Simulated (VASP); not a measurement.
# AlPt3 (Pm-3m) in VASP: notebook

Runs on AlPt3. Level: r2SCAN+U. Tasks: density of states.

Program: VASP 6.6.1. These are calculated values, not measurements. Logs are shortened: lines on timing, memory, paths and dates and some standing lists are left out, and cuts for length are marked.

### Step 1. The crystal as given

Symmetry: Pm-3m, No. 221, cubic system. The conventional cell has a = 3.890 Å, b = 3.890 Å, c = 3.890 Å, α = 90.00°, β = 90.00°, γ = 90.00°. Around Pt (site symmetry 4/mmm) lie 8 Pt at 2.75 Å and 4 Al at 2.75 Å. Around Al (site symmetry m-3m) lie 12 Pt at 2.75 Å.

The cell comes from a database or a generator and needn't be the stable form of this composition.

### Step 2. Density of states, r2SCAN+U

File INCAR:

```
PREC = Accurate
ENCUT = 520
EDIFF = 1E-7
ISMEAR = -5
SIGMA = 0.05
LREAL = F
LASPH = T
NELM = 80
ALGO = Normal
ISIF = 2
LWAVE = F
LCHARG = F
LMAXMIX = 4
LDAU = T
LDAUTYPE = 2
LDAUL = 2 -1
LDAUU = 3 0
LDAUJ = 0 0
LDAUPRINT = 1
METAGGA = R2SCAN
LMIXTAU = T
LORBIT = 11
NEDOS = 2001
```

File KPOINTS:

```
Automatic mesh
0
Gamma
  5 5 5
```

File POSCAR:

```
AlPt3
1.0
    3.8899317400      0.0000000000      0.0000000000
    0.0000000000      3.8899317400      0.0000000000
    0.0000000000      0.0000000000      3.8899317400
Pt Al
3 1
Direct
    0.5000000000      0.0000000000      0.5000000000
    0.5000000000      0.5000000000      0.0000000000
    0.0000000000      0.5000000000      0.5000000000
    0.0000000000      0.0000000000      0.0000000000
```

Potentials or basis: VASP PAW PBE potentials, release 64 (Pt, Al).

Launch:

```bash
cat potpaw_PBE.64/Pt/POTCAR potpaw_PBE.64/Al/POTCAR > POTCAR
mpirun -np 1 vasp_std > vasp.out
```

OUTCAR:

```text
PREC = Accurate
   ENCUT = 520
   EDIFF = 1E-7
   ISMEAR = -5
   LREAL = F
   LASPH = T
   NELM = 80
   ISIF = 2
   METAGGA = R2SCAN
   LORBIT = 11

 ion  position               nearest neighbor table
   1  0.500  0.000  0.500-   2 2.75   3 2.75   4 2.75   2 2.75   4 2.75   2 2.75   3 2.75   2 2.75
                             3 2.75   4 2.75   4 2.75   3 2.75
   2  0.500  0.500  0.000-   1 2.75   3 2.75   4 2.75   1 2.75   3 2.75   1 2.75   4 2.75   1 2.75
                             3 2.75   4 2.75   3 2.75   4 2.75
   3  0.000  0.500  0.500-   1 2.75   2 2.75   4 2.75   2 2.75   4 2.75   1 2.75   4 2.75   4 2.75
                             1 2.75   2 2.75   2 2.75   1 2.75
   4  0.000  0.000  0.000-   1 2.75   2 2.75   3 2.75   1 2.75   3 2.75   2 2.75   3 2.75   3 2.75
                             1 2.75   2 2.75   1 2.75   2 2.75

  LATTYP: Found a simple cubic cell.
 ALAT       =     3.8899317400

  Lattice vectors:

 A1 = (   3.8899317400,   0.0000000000,   0.0000000000)
 A2 = (   0.0000000000,   3.8899317400,   0.0000000000)
 A3 = (   0.0000000000,   0.0000000000,   3.8899317400)

Analysis of symmetry for initial positions (statically):
=====================================================================
 Subroutine PRICEL returns:
 Original cell was already a primitive cell.

 Routine SETGRP: Setting up the symmetry group for a
 simple cubic supercell.

 Subroutine GETGRP returns: Found 48 space group operations
 (whereof 48 operations were pure point group operations)
 out of a pool of 48 trial point group operations.

The static configuration has the point symmetry O_h .

Analysis of symmetry for dynamics (positions and initial velocities):
=====================================================================
 Subroutine PRICEL returns:
 Original cell was already a primitive cell.

 Routine SETGRP: Setting up the symmetry group for a
 simple cubic supercell.

 Subroutine GETGRP returns: Found 48 space group operations
[... 140 lines left out ...]

spin component  1
[... 83 lines left out ...]
  o =  0.7840  v =  1.0000  0.0000  0.0000  0.0000  0.0000  0.0000  0.0000  0.0000  0.0000  0.0000      0.0000  0.0000  0.0000  0.0000  0.0000  0.0000  0.0000  0.0000  0.0000  0.0000
  o =  0.7840  v =  0.0000  0.0000  0.0000  0.0000  0.0000  1.0000  0.0000  0.0000  0.0000  0.0000      0.0000  0.0000  0.0000  0.0000  0.0000  0.0000  0.0000  0.0000  0.0000  0.0000
  o =  0.7840  v =  0.0000 -0.0000  0.0000  1.0000 -0.0000  0.0000  0.0000  0.0000  0.0000  0.0000      0.0000  0.0000  0.0000  0.0000  0.0000  0.0000  0.0000  0.0000  0.0000  0.0000
  o =  0.7840  v =  0.0000  0.0000  0.0000  0.0000  0.0000  0.0000 -0.0000  0.0000  1.0000 -0.0000      0.0000  0.0000  0.0000  0.0000  0.0000  0.0000  0.0000  0.0000  0.0000  0.0000
  o =  0.8578  v =  0.0000 -0.0000 -0.8660  0.0000 -0.5000  0.0000  0.0000  0.0000  0.0000  0.0000      0.0000  0.0000  0.0000  0.0000  0.0000  0.0000  0.0000  0.0000  0.0000  0.0000
  o =  0.8578  v =  0.0000  0.0000  0.0000  0.0000  0.0000  0.0000 -0.0000 -0.8660  0.0000 -0.5000      0.0000  0.0000  0.0000  0.0000  0.0000  0.0000  0.0000  0.0000  0.0000  0.0000
  o =  0.8735  v =  0.0000 -1.0000 -0.0000 -0.0000  0.0000  0.0000  0.0000  0.0000  0.0000  0.0000      0.0000  0.0000  0.0000  0.0000  0.0000  0.0000  0.0000  0.0000  0.0000  0.0000
  o =  0.8735  v =  0.0000  0.0000  0.0000  0.0000  0.0000  0.0000 -1.0000 -0.0000 -0.0000  0.0000      0.0000  0.0000  0.0000  0.0000  0.0000  0.0000  0.0000  0.0000  0.0000  0.0000
  o =  0.9063  v =  0.0000  0.0000  0.0000  0.0000  0.0000  0.0000  0.0000 -0.5000  0.0000  0.8660      0.0000  0.0000  0.0000  0.0000  0.0000  0.0000  0.0000  0.0000  0.0000  0.0000
  o =  0.9063  v =  0.0000  0.0000 -0.5000  0.0000  0.8660  0.0000  0.0000  0.0000  0.0000  0.0000      0.0000  0.0000  0.0000  0.0000  0.0000  0.0000  0.0000  0.0000  0.0000  0.0000

 number of electron      32.9999997 magnetization

 Free energy of the ion-electron system (eV)
  ---------------------------------------------------
  ext. energy  EPLUGINS =         0.00000000
  ---------------------------------------------------
  free energy    TOTEN  =      -157.81652370 eV

  energy without entropy =     -157.81652370  energy(sigma->0) =     -157.81652370

 E-fermi :  10.1191     XC(G=0): -13.9068

 val. band max:       10.8515370670   @ k =   0.0000   0.0000   0.0000
 cond. band min:      10.2573949017   @ k =   0.2000   0.2000   0.0000
 fundamental gap:     -0.5941421653
 Fermi energy:        10.1190714991

 k-point     1 :       0.0000    0.0000    0.0000
  band No.  band energies     occupation
      1      -0.4150      2.00000
      2       2.3453      2.00000
      3       3.8588      2.00000
      4       3.8588      2.00000
      5       3.8942      2.00000
      6       3.8942      2.00000
[... 219 lines left out ...]
     19      10.9051      0.00000
     20      14.7636      0.00000

------------------------ aborting loop because EDIFF is reached ----------------------------------------

  FORCE on cell =-STRESS in cart. coord.  units (eV):
  Direction    XX          YY          ZZ          XY          YZ          ZX
  --------------------------------------------------------------------------------------
  -------------------------------------------------------------------------------------
  Total       -2.1167374     -2.1167374     -2.1167374      0.0000000     -0.0000000      0.0000000
  in kB      -57.6171317    -57.6171317    -57.6171317      0.0000000     -0.0000000      0.0000000
  external PRESSURE =     -57.6171317 kB  Pullay stress =       0.0000000 kB

 VOLUME and BASIS-vectors are now :
 -----------------------------------------------------------------------------
  energy-cutoff  :      520.00
  volume of cell :       58.86
      direct lattice vectors                 reciprocal lattice vectors
     3.889931740  0.000000000  0.000000000     0.257073920  0.000000000  0.000000000
     0.000000000  3.889931740  0.000000000     0.000000000  0.257073920  0.000000000
     0.000000000  0.000000000  3.889931740     0.000000000  0.000000000  0.257073920

 POSITION                                       TOTAL-FORCE (eV/Angst)
 -----------------------------------------------------------------------------------
      1.94497      0.00000      1.94497         0.000000      0.000000      0.000000
      1.94497      1.94497      0.00000         0.000000      0.000000      0.000000
      0.00000      1.94497      1.94497         0.000000      0.000000      0.000000
      0.00000      0.00000      0.00000         0.000000      0.000000      0.000000
 -----------------------------------------------------------------------------------
    total drift:                                0.000000      0.000000     -0.000000

  FREE ENERGIE OF THE ION-ELECTRON SYSTEM (eV)
  ---------------------------------------------------
  free  energy   TOTEN  =      -157.8165237015 eV

  energy  without entropy=     -157.8165237015  energy(sigma->0) =     -157.81652370

 total charge

# of ion       s       p       d       tot
------------------------------------------
    1        0.642   0.594   8.354   9.590
    2        0.642   0.594   8.354   9.590
    3        0.642   0.594   8.354   9.590
    4        0.367   0.310   0.000   0.677
--------------------------------------------------
tot          2.291   2.092  25.063  29.447
```

OSZICAR:

```text
N       E                     dE             d eps       ncg     rms          rms(c)
DAV:   1     0.526973389027E+02    0.52697E+02   -0.16476E+04   400   0.156E+03
DAV:   2    -0.159898076148E+03   -0.21260E+03   -0.20060E+03   456   0.315E+02
DAV:   3    -0.167638096686E+03   -0.77400E+01   -0.74402E+01   460   0.563E+01
[... 13 lines left out ...]
DAV:  17    -0.157816517340E+03   -0.14023E-04   -0.34860E-06   436   0.159E-02    0.909E-03
DAV:  18    -0.157816523277E+03   -0.59362E-05   -0.47070E-06   448   0.169E-02    0.160E-03
DAV:  19    -0.157816524667E+03   -0.13906E-05   -0.22759E-07   316   0.424E-03    0.951E-04
DAV:  20    -0.157816523715E+03    0.95186E-06   -0.89774E-08   224   0.267E-03    0.523E-04
DAV:  21    -0.157816523701E+03    0.13775E-07   -0.12328E-08   216   0.936E-04
   1 F= -.15781652E+03 E0= -.15781652E+03  d E =0.000000E+00
```

stdout:

```text
POSCAR found type information on POSCAR PtAl
 POSCAR found :  2 types and       4 ions
 scaLAPACK will be used
 -----------------------------------------------------------------------------
[... 23 lines left out ...]
|     Tetrahedron method does not include variations of the Fermi             |
|     occupations, so forces and stress will be inaccurate. We suggest        |
|     using a different smearing scheme ISMEAR = 1 or 2 for metals in         |
|     relaxations.                                                            |
|                                                                             |
 -----------------------------------------------------------------------------
```

Run time: 81 s. Hardware: 1 thread of AMD EPYC 7R13 (Zen 3), shared host; peak memory 0.15 GiB.

Results:

```
Free energy                                           : -157.8165 eV
Pressure                                              : -5.8 GPa
Band gap on the k mesh                                : none (metal or under the smearing width)
Valence electrons inside the program's atomic spheres : Pt 9.59; Al 0.68
```

Levels at points of the mesh, in eV from the Fermi level:
```csv
k point,band 14,band 15,band 16,band 17,band 18,band 19
"(0.00, 0.00, 0.00)",0.73,0.73,0.73,0.75,0.75,0.75
```

States per cell in windows of 1 eV (zero at the Fermi level; states under -8 eV left out):
```tsv
from (eV)	total	Pt2_d	Pt1_d	Pt3_d	Pt1_p	Pt2_p	Pt3_p
-8.0	1.13	0.15	0.15	0.15	0.02	0.02	0.02
-7.0	3.49	0.69	0.69	0.69	0.06	0.06	0.06
-6.0	5.04	1.38	1.38	1.38	0.06	0.06	0.06
-5.0	4.68	1.27	1.27	1.27	0.08	0.08	0.08
-4.0	4.19	1.14	1.14	1.14	0.09	0.09	0.09
-3.0	6.10	1.76	1.76	1.76	0.08	0.08	0.08
-2.0	4.04	1.15	1.15	1.15	0.08	0.08	0.08
-1.0	3.03	0.75	0.75	0.75	0.11	0.11	0.11
0.0	0.97	0.26	0.26	0.26	0.03	0.03	0.03
1.0	0.64	0.12	0.12	0.12	0.03	0.03	0.03
2.0	1.81	0.29	0.29	0.29	0.10	0.10	0.10
3.0	1.10	0.13	0.13	0.13	0.07	0.07	0.07
4.0	0.75	0.08	0.08	0.08	0.04	0.04	0.04
5.0	0.95	0.07	0.07	0.07	0.05	0.05	0.05
6.0	0.62	0.04	0.04	0.04	0.04	0.04	0.04
7.0	0.05	0.00	0.00	0.00	0.00	0.00	0.00
```

Eigenvalues of the final occupation matrices:
```tsv
site	spin	trace	eigenvalues
site 1 d	1	4.21	0.78 0.78 0.86 0.87 0.91
site 1 d	2	4.21	0.78 0.78 0.86 0.87 0.91
site 2 d	1	4.21	0.78 0.78 0.86 0.87 0.91
site 2 d	2	4.21	0.78 0.78 0.86 0.87 0.91
site 3 d	1	4.21	0.78 0.78 0.86 0.87 0.91
site 3 d	2	4.21	0.78 0.78 0.86 0.87 0.91
```

Caveat: the PAW data sets were made with another functional, which shifts forces and pressure a little; U without spin polarisation on a metal has little footing; the U is typed as a test and isn't derived for this compound; tetrahedron occupations give inexact forces and stress in metals. Spin-orbit coupling is left out, which matters for the levels of Pt.

### Step 3. Density of states, r2SCAN+U

Changes to INCAR since step 2:

```diff
@@ -16,3 +16,3 @@
 LDAUL = 2 -1
-LDAUU = 3 0
+LDAUU = 4 0
 LDAUJ = 0 0
```

KPOINTS is that of step 2.

POSCAR is that of step 2.

Potentials or basis: VASP PAW PBE potentials, release 64 (Pt, Al).

Launch:

```bash
cat potpaw_PBE.64/Pt/POTCAR potpaw_PBE.64/Al/POTCAR > POTCAR
mpirun -np 1 vasp_std > vasp.out
```

OUTCAR:

```text
PREC = Accurate
   ENCUT = 520
   EDIFF = 1E-7
   ISMEAR = -5
   LREAL = F
   LASPH = T
   NELM = 80
   ISIF = 2
   METAGGA = R2SCAN
   LORBIT = 11

 ion  position               nearest neighbor table
   1  0.500  0.000  0.500-   2 2.75   3 2.75   4 2.75   2 2.75   4 2.75   2 2.75   3 2.75   2 2.75
                             3 2.75   4 2.75   4 2.75   3 2.75
   2  0.500  0.500  0.000-   1 2.75   3 2.75   4 2.75   1 2.75   3 2.75   1 2.75   4 2.75   1 2.75
                             3 2.75   4 2.75   3 2.75   4 2.75
   3  0.000  0.500  0.500-   1 2.75   2 2.75   4 2.75   2 2.75   4 2.75   1 2.75   4 2.75   4 2.75
                             1 2.75   2 2.75   2 2.75   1 2.75
   4  0.000  0.000  0.000-   1 2.75   2 2.75   3 2.75   1 2.75   3 2.75   2 2.75   3 2.75   3 2.75
                             1 2.75   2 2.75   1 2.75   2 2.75

  LATTYP: Found a simple cubic cell.
 ALAT       =     3.8899317400

  Lattice vectors:

 A1 = (   3.8899317400,   0.0000000000,   0.0000000000)
 A2 = (   0.0000000000,   3.8899317400,   0.0000000000)
 A3 = (   0.0000000000,   0.0000000000,   3.8899317400)

Analysis of symmetry for initial positions (statically):
=====================================================================
 Subroutine PRICEL returns:
 Original cell was already a primitive cell.

 Routine SETGRP: Setting up the symmetry group for a
 simple cubic supercell.

 Subroutine GETGRP returns: Found 48 space group operations
 (whereof 48 operations were pure point group operations)
 out of a pool of 48 trial point group operations.

The static configuration has the point symmetry O_h .

Analysis of symmetry for dynamics (positions and initial velocities):
[... 240 lines left out ...]
  o =  0.8785  v =  0.0000  0.0000  0.0000  0.0000  0.0000  0.0000  1.0000 -0.0000  0.0000 -0.0000      0.0000  0.0000  0.0000  0.0000  0.0000  0.0000  0.0000  0.0000  0.0000  0.0000
  o =  0.9121  v =  0.0000  0.0000  0.0000  0.0000  0.0000  0.0000 -0.0000  0.5000 -0.0000 -0.8660      0.0000  0.0000  0.0000  0.0000  0.0000  0.0000  0.0000  0.0000  0.0000  0.0000
  o =  0.9121  v =  0.0000 -0.0000  0.5000 -0.0000 -0.8660  0.0000  0.0000  0.0000  0.0000  0.0000      0.0000  0.0000  0.0000  0.0000  0.0000  0.0000  0.0000  0.0000  0.0000  0.0000

 number of electron      32.9999997 magnetization

 Free energy of the ion-electron system (eV)
  ---------------------------------------------------
  ext. energy  EPLUGINS =         0.00000000
  ---------------------------------------------------
  free energy    TOTEN  =      -155.90673797 eV

  energy without entropy =     -155.90673797  energy(sigma->0) =     -155.90673797

 E-fermi :   9.9363     XC(G=0): -13.8662

 val. band max:       10.6337796895   @ k =   0.0000   0.0000   0.0000
 cond. band min:      10.1626464541   @ k =   0.2000   0.2000   0.0000
 fundamental gap:     -0.4711332354
 Fermi energy:         9.9362816681

 k-point     1 :       0.0000    0.0000    0.0000
  band No.  band energies     occupation
      1      -0.4184      2.00000
      2       2.1132      2.00000
      3       3.6106      2.00000
      4       3.6106      2.00000
      5       3.6458      2.00000
      6       3.6458      2.00000
[... 219 lines left out ...]
     19      10.7326      0.00000
     20      14.5904      0.00000

------------------------ aborting loop because EDIFF is reached ----------------------------------------

  FORCE on cell =-STRESS in cart. coord.  units (eV):
  Direction    XX          YY          ZZ          XY          YZ          ZX
  --------------------------------------------------------------------------------------
  -------------------------------------------------------------------------------------
  Total       -2.8767564     -2.8767564     -2.8767564      0.0000000      0.0000000      0.0000000
  in kB      -78.3046828    -78.3046828    -78.3046828      0.0000000      0.0000000      0.0000000
  external PRESSURE =     -78.3046828 kB  Pullay stress =       0.0000000 kB

 VOLUME and BASIS-vectors are now :
 -----------------------------------------------------------------------------
  energy-cutoff  :      520.00
  volume of cell :       58.86
      direct lattice vectors                 reciprocal lattice vectors
     3.889931740  0.000000000  0.000000000     0.257073920  0.000000000  0.000000000
     0.000000000  3.889931740  0.000000000     0.000000000  0.257073920  0.000000000
     0.000000000  0.000000000  3.889931740     0.000000000  0.000000000  0.257073920

 POSITION                                       TOTAL-FORCE (eV/Angst)
 -----------------------------------------------------------------------------------
      1.94497      0.00000      1.94497         0.000000      0.000000      0.000000
      1.94497      1.94497      0.00000         0.000000      0.000000      0.000000
      0.00000      1.94497      1.94497         0.000000      0.000000      0.000000
      0.00000      0.00000      0.00000         0.000000      0.000000      0.000000
 -----------------------------------------------------------------------------------
    total drift:                                0.000000      0.000000     -0.000000

  FREE ENERGIE OF THE ION-ELECTRON SYSTEM (eV)
  ---------------------------------------------------
  free  energy   TOTEN  =      -155.9067379715 eV

  energy  without entropy=     -155.9067379715  energy(sigma->0) =     -155.90673797

 total charge

# of ion       s       p       d       tot
------------------------------------------
    1        0.629   0.561   8.476   9.666
    2        0.629   0.561   8.476   9.666
    3        0.629   0.561   8.476   9.666
    4        0.364   0.304   0.000   0.667
--------------------------------------------------
tot          2.250   1.986  25.428  29.665
```

Run time: 88 s. Hardware: 1 thread of AMD EPYC 7R13 (Zen 3), shared host; peak memory 0.15 GiB.

What came out:

| Item | Value |
| --- | --- |
| Free energy | -155.9067 eV |
| Pressure | -7.8 GPa |
| Band gap on the k mesh | none (metal or under the smearing width) |
| Valence electrons inside the program's atomic spheres | Pt 9.67; Al 0.67 |

States per cell in windows of 1 eV (zero at the Fermi level; states under -8 eV left out):
```tsv
from (eV)	total	Pt2_d	Pt1_d	Pt3_d	Pt1_p	Pt2_p	Pt3_p
-8.0	1.23	0.16	0.16	0.16	0.03	0.03	0.03
-7.0	3.90	0.81	0.81	0.81	0.06	0.06	0.06
-6.0	5.32	1.46	1.46	1.46	0.06	0.06	0.06
-5.0	4.89	1.34	1.34	1.34	0.09	0.09	0.09
-4.0	4.26	1.19	1.19	1.19	0.08	0.08	0.08
-3.0	5.65	1.64	1.64	1.64	0.07	0.07	0.07
-2.0	3.41	0.94	0.94	0.94	0.08	0.08	0.08
-1.0	3.00	0.77	0.77	0.77	0.09	0.09	0.09
0.0	1.29	0.30	0.30	0.30	0.05	0.05	0.05
1.0	0.62	0.12	0.12	0.12	0.03	0.03	0.03
2.0	1.70	0.26	0.26	0.26	0.09	0.09	0.09
3.0	1.14	0.14	0.14	0.14	0.07	0.07	0.07
4.0	0.73	0.07	0.07	0.07	0.04	0.04	0.04
5.0	0.95	0.07	0.07	0.07	0.05	0.05	0.05
6.0	0.65	0.04	0.04	0.04	0.04	0.04	0.04
7.0	0.09	0.01	0.01	0.01	0.01	0.01	0.01
```

Eigenvalues of the final occupation matrices:
| site | spin | trace | eigenvalues |
| --- | --- | --- | --- |
| site 1 d | 1 | 4.27 | 0.80 0.80 0.87 0.88 0.91 |
| site 1 d | 2 | 4.27 | 0.80 0.80 0.87 0.88 0.91 |
| site 2 d | 1 | 4.27 | 0.80 0.80 0.87 0.88 0.91 |
| site 2 d | 2 | 4.27 | 0.80 0.80 0.87 0.88 0.91 |
| site 3 d | 1 | 4.27 | 0.80 0.80 0.87 0.88 0.91 |
| site 3 d | 2 | 4.27 | 0.80 0.80 0.87 0.88 0.91 |

Caveat: the PAW data sets were made with another functional, which shifts forces and pressure a little; U without spin polarisation on a metal has little footing; the U is typed as a test and isn't derived for this compound; tetrahedron occupations give inexact forces and stress in metals. Spin-orbit coupling is left out, which matters for the levels of Pt.
